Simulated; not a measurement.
Input and command of a calculation (plane waves; scalar-relativistic PAW potentials unless the input names others):

```yaml
crystal:
  lattice:
    - [2.7029660044, 0.0, 0.0]
    - [-1.3514830022, 2.3408372254, 0.0]
    - [0.0, 0.0, 5.5816746605]
  atoms:
    - { symbol: Ti, position: [0.3333333333, 0.6666666667, 0.25] }
    - { symbol: Ti, position: [0.6666666667, 0.3333333333, 0.75] }
basis:
  ecutwfc: 420
  ecutrho_ratio: 0
kpoints:
  mp_grid: { grid: [24, 24, 14] }
hamiltonian:
  xc: pbe
scf:
  occupations: { method: gaussian, width: 0.15 }
  max_iter: 50
output:
  forces: true
  eigenvalues: true
  stress: true
```

```bash
dft run input.yaml --threads 1 --pin off --max-ram 2560MiB --backend cpu --events-out ev --progress --plain --runs-dir out
```

What is wrong with this input?

The program refuses it, because of a density cutoff too low for products of the waves, which reach up to 4 times the waves' cutoff (basis.ecutrho_ratio: not typed → 0). Without that key it is accepted.

Abridged log:
```
Error: invalid value for `basis.ecutrho_ratio`: must be in [1, 1024]; got 0
```